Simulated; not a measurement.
# CeAg (P4/mmm): relaxation of cell and atoms with PBE

Aim: the relaxation of cell and atoms of CeAg with PBE.

Program: an electronic-structure code. These are calculated values, not measurements. Logs are shortened: lines on timing, memory, paths and dates and some standing lists are left out, and cuts for length are marked.

### Step 1. The crystal as given

Symmetry: P4/mmm, No. 123, tetragonal system. The conventional cell has a = 3.739 Å, b = 3.739 Å, c = 3.811 Å, α = 90.00°, β = 90.00°, γ = 90.00°. Around Ce (site symmetry 4/mmm) lie 8 Ag at 3.26 Å and 4 Ce at 3.74 Å. Ag (site symmetry 4/mmm) has 8 Ce at 3.26 Å and 4 Ag at 3.74 Å as nearest neighbours.

### Step 2. Relaxation of cell and atoms, PBE, collinear spin, ferromagnetic start

The input, input.yaml:

```yaml
crystal:
  lattice:
    - [3.739, 0.0, 0.0]
    - [0.0, 3.739, 0.0]
    - [0.0, 0.0, 3.811]
  atoms:
    - { symbol: Ce, position: [0.5, 0.5, 0.5], spin: 1.0 }
    - { symbol: Ag, position: [0.0, 0.0, 0.0] }
hamiltonian:
  xc: pbe
  pseudopotentials: { kind: paw }
magnetization:
  spin_polarized: true
kpoints:
  mp_grid: { grid: [5, 5, 5] }
scf:
  occupations: { method: fermi_dirac, width: 0.05 }
output:
  forces: true
  stress: true
  eigenvalues: true
  write_density: true
  write_potential: true
  elf: true
  volumetric_format: npy
relax:
  f_tol: 0.01
  max_steps: 40
  cell: { stress_tol: 0.05 }
```

Potentials or basis: built-in PAW.

Run with:

```bash
$ dft run input.yaml --threads 2 --pin off --max-ram 5632MiB --backend cpu --events-out ev --progress --plain --runs-dir out
```

The program printed:

```text
Warning: RAYON_NUM_THREADS=2 ignored (pool sized by the plan → 2); use --threads N
band count auto-derived: 26 (N_el = 31.0; filled up to band 16; 20 by the electrons, moments and atoms)
Engine: dft, x86_64-unknown-linux-gnu
Pseudopotentials: kind: paw
Pseudopotential: Ce, paw, valence charge 12, recommended cutoff 420 eV (normal), Ce.paw
Pseudopotential: Ag, paw, valence charge 19, recommended cutoff 420 eV (normal), Ag.paw
Functional definition: PBE
  parameter kappa = 0.804
  parameter beta = 0.06672455060314922
  exchange = pbe_x(kappa = kappa, mu = beta*pi^2/3)
  correlation = pbe_c(beta = beta)
Crystal: 2 atoms, lattice volume = 53.278 Å³
Basis set: ecut = 420 eV, 1029 PW (Γ), exchange–correlation on 50×50×54 points (8 copies of the dense FFT grid, shifted against one another)
Bands: 26, of which v1, the nominal top of the filled ones, is band 16 counted from 1 (15 counted from 0)
Symmetry: 16 space group operations
Space group: P4/mmm (ITA 123), of the structure as read, at distance tolerance 3.8e-5 Å
Magnetic group: BNS 123.339 (UNI 999), of the structure as read, at distance tolerance 3.8e-5 Å
k-points: 18 of 125
Non-local potential: Ce, projectors of the file, l = 0: 3, l = 1: 2, l = 2: 2, l = 3: 3
Non-local potential: Ag, projectors of the file, l = 0: 3, l = 1: 2, l = 2: 2, l = 3: 1
PAW form: soft (Blöchl's): semilocal exchange-correlation on the pseudo side does not see the compensation charge
PAW one-centre angular grid: Ce, 590 points (default); XC on 64 Gauss nodes
PAW one-centre angular grid: Ag, 590 points (default); XC on 64 Gauss nodes
Initial density: superposition of atomic densities (chi_scale 0.1, normalization cell, long waves kept (reshape's long-wave potential 0.00 eV rms))
Starting moments: Σ|m| = 1 μB on 1 of 2 sites
Initial wavefunctions: pseudopotential atomic-orbital guess
Functional: x = pbe(κ = 0.804, μ = 0.2195149727645171), c = pbe(β = 0.06672455060314922)
SCF iter   1: F=—  HF=-14168.661458 eV  |F-HF|=—  |Δ(HF+E_count)|=         —  Δρ=9.14e-2 (↑8.45e-2 ↓9.14e-2)  dr2=1.29e1  dr2_m=2.93e-1  M=0.507 μB ∫|m|=0.526 μB  β_m=0.30  ethr=3.10e-3  ⟨swp⟩=4.8  Hψ=3694  notcnv=0
Mixer restart at iter 1: flushing history
preconditioner: auto → Kerker (q_TF=auto, 2.493 Å⁻¹)  [metal: Δε(μ)=0.032 eV  Ē_g=8.251 eV  σ=0.050 eV  W_gap=0.16  n_scr=18 (ndim 8)  ℏωp=23.3 eV  f_vac=0.001  D(μ)=5.72/eV (n_scr^D=80)]
spin=Collinear: Kerker preconditioning applied to the charge; magnetization (m = ρ↑ − ρ↓) channel mixes plain (no charge-response kernel on spin).
SCF iter   2: F=—  HF=-14166.699196 eV  |F-HF|=—  |Δ(HF+E_count)|=    1.96e0  Δρ=5.62e-2 (↑3.94e-2 ↓5.62e-2)  dr2=2.27e0  dr2_m=1.33e-1  M=0.718 μB ∫|m|=0.720 μB  β_m=0.40  ethr=3.10e-3  ⟨swp⟩=2.9  Hψ=2303  notcnv=0
SCF iter   3: F=—  HF=-14166.202783 eV  |F-HF|=—  |Δ(HF+E_count)|=   4.96e-1  Δρ=2.80e-2 (↑1.33e-2 ↓2.80e-2)  dr2=3.09e-1  dr2_m=4.67e-2  M=0.830 μB ∫|m|=0.832 μB  β_m=0.52  ethr=3.10e-3  ⟨swp⟩=2.6  Hψ=2105  notcnv=0
SCF iter   4: F=—  HF=-14166.140391 eV  |F-HF|=—  |Δ(HF+E_count)|=   6.24e-2  Δρ=9.44e-3 (↑9.44e-3 ↓7.01e-3)  dr2=2.42e-2  dr2_m=2.11e-2  M=0.948 μB ∫|m|=0.951 μB  β_m=0.76  ethr=9.96e-4  ⟨swp⟩=2.1  Hψ=1763  notcnv=0
SCF iter   5: F=—  HF=-14166.243753 eV  |F-HF|=—  |Δ(HF+E_count)|=   1.03e-1  Δρ=5.44e-3 (↑5.44e-3 ↓1.77e-3)  dr2=1.44e-2  dr2_m=5.53e-3  M=1.074 μB ∫|m|=1.076 μB  β_m=0.88  ethr=7.81e-5  ⟨swp⟩=2.8  Hψ=2285  notcnv=0  defer=1
SCF iter   6: F=—  HF=-14166.276070 eV  |F-HF|=—  |Δ(HF+E_count)|=   3.23e-2  Δρ=1.51e-3 (↑1.51e-3 ↓1.06e-3)  dr2=3.91e-3  dr2_m=1.91e-4  M=1.150 μB ∫|m|=1.152 μB  β_m=0.94  ethr=4.65e-5  ⟨swp⟩=2.9  Hψ=1954  notcnv=0
SCF iter   7: F=—  HF=-14166.280484 eV  |F-HF|=—  |Δ(HF+E_count)|=   4.41e-3  Δρ=1.38e-3 (↑1.38e-3 ↓1.87e-4)  dr2=4.84e-4  dr2_m=2.64e-4  M=1.153 μB ∫|m|=1.156 μB  β_m=0.97  ethr=1.26e-5  ⟨swp⟩=2.0  Hψ=1666  notcnv=0
[... 113 lines left out ...]
relax step   6: F+E_penalty+E_count = -14166.30790806 eV  Δ(F+E_penalty+E_count) = -1.382e-3 eV  max|allowed force component| = 1.972e-31 eV/Å  Δτ_max = 0.0000 Å  P = +0.020 GPa  Ω = 52.337 Å³  energy of the carried Pulay correction = +1.838e-4 eV  (13 SCF iters, accepted)
Basis set: ecut = 420 eV, 1027 PW (Γ), exchange–correlation on 54×54×48 points (8 copies of the dense FFT grid, shifted against one another)
Initial wavefunctions: pseudopotential atomic-orbital guess (no wavefunctions were taken with the density)
iter 1 solved again at ethr=5.79e-9 eV; its pass at ethr=3.10e-3 eV (dr2=1.80e-6 eV) is discarded
SCF iter   1: F=—  HF=-14166.307702 eV  |F-HF|=—  |Δ(HF+E_count)|=         —  Δρ=7.10e-5 (↑6.97e-5 ↓7.10e-5)  dr2=1.22e-6  dr2_m=3.26e-8  M=1.252 μB ∫|m|=1.254 μB  β_m=0.65  ethr=5.79e-9  ⟨swp⟩=4.7  Hψ=7159  notcnv=0
preconditioner: auto → Kerker (q_TF=auto, 2.500 Å⁻¹)  [metal: Δε(μ)=0.003 eV  Ē_g=8.998 eV  σ=0.050 eV  W_gap=0.02  n_scr=18 (ndim 8)  ℏωp=23.5 eV  f_vac=0.003  D(μ)=7.81/eV (n_scr^D=128)]
spin=Collinear: Kerker preconditioning applied to the charge; magnetization (m = ρ↑ − ρ↓) channel mixes plain (no charge-response kernel on spin).
SCF iter   2: F=—  HF=-14166.307714 eV  |F-HF|=—  |Δ(HF+E_count)|=   1.19e-5  Δρ=2.62e-5 (↑2.56e-5 ↓2.62e-5)  dr2=1.90e-7  dr2_m=5.08e-9  M=1.252 μB ∫|m|=1.254 μB  β_m=0.64  ethr=3.93e-9  ⟨swp⟩=2.5  Hψ=1394  notcnv=0
SCF iter   3: F=—  HF=-14166.307716 eV  |F-HF|=—  |Δ(HF+E_count)|=   2.03e-6  Δρ=3.67e-6 (↑3.61e-6 ↓3.67e-6)  dr2=7.85e-9  dr2_m=2.09e-10  M=1.251 μB ∫|m|=1.254 μB  β_m=0.60  ethr=6.12e-10  ⟨swp⟩=2.0  Hψ=1392  notcnv=0
SCF iter   4: F=—  HF=-14166.307716 eV  |F-HF|=—  |Δ(HF+E_count)|=   2.27e-8  Δρ=1.18e-6 (↑1.18e-6 ↓1.10e-6)  dr2=5.88e-10  dr2_m=1.08e-10  M=1.251 μB ∫|m|=1.254 μB  β_m=0.80  ethr=2.53e-11  ⟨swp⟩=2.0  Hψ=1448  notcnv=0
SCF iter   5: F=—  HF=-14166.307717 eV  |F-HF|=—  |Δ(HF+E_count)|=   2.97e-7  Δρ=3.04e-7 (↑3.04e-7 ↓1.12e-7)  dr2=2.99e-11  dr2_m=1.40e-11  M=1.251 μB ∫|m|=1.254 μB  β_m=0.90  ethr=1.90e-12  ⟨swp⟩=2.0  Hψ=1510  notcnv=0
SCF iter   6: F=—  HF=-14166.307717 eV  |F-HF|=—  |Δ(HF+E_count)|=  9.46e-11  Δρ=8.39e-8 (↑8.39e-8 ↓6.81e-8)  dr2=7.10e-12  dr2_m=6.51e-13  M=1.251 μB ∫|m|=1.254 μB  β_m=0.95  ethr=1.00e-12  ⟨swp⟩=2.0  Hψ=1164  notcnv=0
SCF iter   7: F=-14166.307717 eV  HF=-14166.307717 eV  |F-HF|=1.09e-11  |Δ(HF+E_count)|=    0.00e0  Δρ=1.68e-7 (↑1.68e-7 ↓2.60e-8)  dr2=1.55e-11  dr2_m=3.66e-12  M=1.251 μB ∫|m|=1.254 μB  ethr=1.00e-12  ⟨swp⟩=4.8  Hψ=3727  notcnv=0
SCF 7 converged in 7 iterations: F = -14166.307717 eV  dr2 = 1.55e-11
relax step   7: F+E_penalty+E_count = -14166.30771668 eV  Δ(F+E_penalty+E_count) = +1.914e-4 eV  max|allowed force component| = 2.169e-30 eV/Å  Δτ_max = 0.0000 Å  P = +0.014 GPa  Ω = 52.337 Å³  stress off target by 1.88e-2 GPa  SCF on the basis re-selected at this cell (its energy is not comparable with the rows above)  (7 SCF iters)
basis re-selected at this cell: Δ(F+E_penalty+E_count) = +1.914e-4 eV, ΔP = -0.006 GPa vs the last step (what re-selecting the basis moved, of the pressure what is left beyond the Pulay correction that the steps carried, after the strain that the cell walked since its last selection, with what the two solves' SCF thresholds leave and, on support functions, any second-order correction that the steps lacked; it is no measure of the basis error at this ecutwfc). The dense FFT grid was sized anew with the basis: this SCF ran on 27×27×24 points, the steps before it on 25×25×27, so part of this shift can come from that change (see relax.cell in the input reference). This SCF's stress stands 1.88e-2 GPa from its target on what of the cell is left free (relax.cell.stress_tol is 5.00e-2 GPa) and its largest allowed force component is 2.17e-30 eV/Å (relax.f_tol is 1.00e-2 eV/Å): within both
SCF converged after 7 iterations
Magnetization: 1.2515 μB (16.1257 up, 14.8743 down)
Absolute magnetization: 1.2547 μB (∫|ρ↑−ρ↓|, with the PAW one-centre terms)
Spin contamination: 0.0169 ħ² per cell (⟨S²⟩ above its minimum at these occupations)
Per-site moments (μB) at R_I (Å): [(1.03157842861128, 1.3389998873398423), (0.024891987042225595, 1.3389998873398423)]
Free energy (F): -14166.307717 eV
Harris-Foulkes:  -14166.307717 eV  (|F-HF|=1.09e-11)
Internal energy: -14166.243267 eV  (E = F + TS)
E sigma→0 (E₀):  -14166.275492 eV
Entropy (-TS):   -0.064450 eV (-32.225 meV/atom)
Fermi energy:    13.874101 eV
--- Per-component energies (eV) ---
  E_band       = -319.229799
  E_kinetic    = 893.791541
  E_local      = -3309.891334  (includes V_loc(G=0)·N_el)
  E_nonlocal   = 42.009852
  E_hartree    = 1455.644503
  E_xc         = -406.448254
  E_vxc        = -480.508527  (∫ρ·V_xc dr)
  E_paw        = -9381.272159  (= ΣΔE_a)
  E_vpaw       = -375.920605  (= ΣTr[D̂ρ^β])
  E_aug_tail   = 0.000310  (compensation charges beyond the density's cutoff)
  E_ewald      = -3460.077726
  E_smearing   = -0.064450  (= −TS)
  E_closure    = 0.000000  (closes the sum)
  Σ components = -14166.307717   (vs F -14166.307717, Δ=0.00e0)
--- Forces (eV/Å), atoms counted from 1 ---
  atom   1  Ce    -0.00000000     0.00000000     0.00000000
  atom   2  Ag     0.00000000     0.00000000     0.00000000
  max |Σ_I F_I| component: 3.55e-30 eV/Å
--- Stress (GPa, compression-positive) ---
        0.018809       0.000000       0.000000
        0.000000       0.018809       0.000000
        0.000000       0.000000       0.003002
  P = ⅓ Tr σ = 0.0135 GPa (0.135 kbar)
--- Band table (eV; the first three rows and the last of 36) ---
  k-point 0 ↑: bands = ["-78.5223", "-41.9851", "-41.9851", "-41.9516", "-21.1175", "-3.7135", "-3.7135", "-3.3280", "8.4260", "8.5310", "8.5779", "9.1177", "9.3151", "9.3151", "13.6127", "13.9822", "13.9822", "14.0417", "14.0751", "14.1545", "14.2207", "14.2207", "14.2356", "18.0380", "18.6943", "18.6943"]
  k-point 1 ↑: bands = ["-78.5222", "-41.9849", "-41.9849", "-41.9540", "-21.0796", "-3.7597", "-3.6764", "-3.6764", "8.6368", "8.8464", "9.1500", "9.1670", "9.2460", "9.2460", "13.7720", "14.0286", "14.0286", "14.0526", "14.1045", "14.2467", "14.2631", "14.2631", "14.4086", "16.6818", "16.6818", "17.9621"]
  k-point 2 ↑: bands = ["-78.5221", "-41.9846", "-41.9846", "-41.9580", "-21.0172", "-4.3839", "-3.6155", "-3.6155", "8.8203", "9.1477", "9.1477", "9.2031", "9.2827", "10.8783", "13.2340", "13.9966", "14.0249", "14.0975", "14.1109", "14.1109", "14.2667", "14.4214", "14.4214", "15.0716", "15.0716", "17.8345"]
  k-point 17 ↓: bands = ["-78.5138", "-41.9794", "-41.9794", "-41.9482", "-20.4609", "-3.6997", "-3.6070", "-3.6065", "8.9764", "9.0968", "9.1252", "9.4627", "9.5867", "11.8960", "12.6865", "12.9204", "14.2839", "14.6143", "14.6311", "14.7882", "14.8988", "14.9162", "15.0060", "17.6367", "18.4804", "19.0587"]
--- Relaxed structure (6 steps of the walk, 5 accepted, 1 SCFs on fresh bases) ---
  F+E_penalty+E_count = -14166.30771668 eV   max|allowed force component| = 2.169e-30 eV/Å   (the final SCF, on the basis selected at the relaxed cell)
  cell:  # Å, volume = 52.3367 Å³
    - [3.863671338001528, -1.2439206602624023e-33, 0.0]
    - [-1.2439206602624023e-33, 3.863671338001528, 0.0]
    - [0.0, 0.0, 3.5059546951278273]
  atoms:
    - { symbol: Ce, position: [0.5, 0.5, 0.5] }
    - { symbol: Ag, position: [3.569868508581727e-36, -1.4933399749681374e-37, 0.0] }
```

Wall time 25 s (2 threads of Intel Xeon at 2.70GHz, shared host); peak memory 0.4 GiB.

Results:

```yaml
Free_energy: -14166.3077 eV
Relaxed_volume: 26.17 Å³/atom
Relaxed_cell: a = 3.864 Å, b = 3.864 Å, c = 3.506 Å, α = 90.00°, β = 90.00°, γ = 90.00°
Space_group_after_relaxing_to_0.05_Å: P4/mmm (No. 123)
Energy_gained_by_relaxing: 4.5 meV/atom
Ionic_steps: 6
Pressure_after_relaxing: 0.0 GPa
Band_gap_on_the_k_mesh: none (metal or under the smearing width)
Net_moment: 1.25 μB per cell
Absolute_moment: 1.25 μB per cell
Site_moments: Ce +1.03; Ag +0.02 μB
```

Step by step:
| step | energy change (eV) | largest force (eV/Å) | volume (Å³) |
| --- | --- | --- | --- |
| 1 | 0.0000 | 0.0000 | 53.28 |
| 2 | -0.0017 | 0.0000 | 52.52 |
| 3 | -0.0019 | 0.0000 | 52.56 |
| 4 | -0.0078 | 0.0000 | 52.70 |
| 5 | -0.0092 | 0.0000 | 52.34 |
| 6 | -0.0090 | 0.0000 | 52.34 |

Final structure:
```yaml
crystal:
  lattice:
    - [3.86367, 0.00000, 0.00000]
    - [0.00000, 3.86367, 0.00000]
    - [0.00000, 0.00000, 3.50595]
  atoms:
    - { symbol: Ce, position: [0.50000, 0.50000, 0.50000] }
    - { symbol: Ag, position: [0.00000, 0.00000, 0.00000] }
```

Levels at points of the mesh, in eV from the Fermi level:
Spin up:
| k point | band 12 | band 13 | band 14 | band 15 | band 16 | band 17 | band 18 | band 19 | band 20 | band 21 |
| --- | --- | --- | --- | --- | --- | --- | --- | --- | --- | --- |
| (0.00, 0.00, 0.00) | -4.76 | -4.56 | -4.56 | -0.26 | 0.11 | 0.11 | 0.17 | 0.20 | 0.28 | 0.35 |
Spin down:
```csv
k point,band 12,band 13,band 14,band 15,band 16,band 17,band 18,band 19
"(0.00, 0.00, 0.00)",-4.75,-4.55,-4.55,0.53,0.55,0.68,0.68,0.75
```

Caveat: the magnetic or orbital state may not be the lowest; the plane-wave basis is chosen anew once the cell has moved, so the energies of steps on either side of that aren't comparable; spin-orbit coupling is left out, which moves the levels of the heavy elements; without U or exact exchange the f levels are misplaced, which can close gaps and shift moments and volumes.
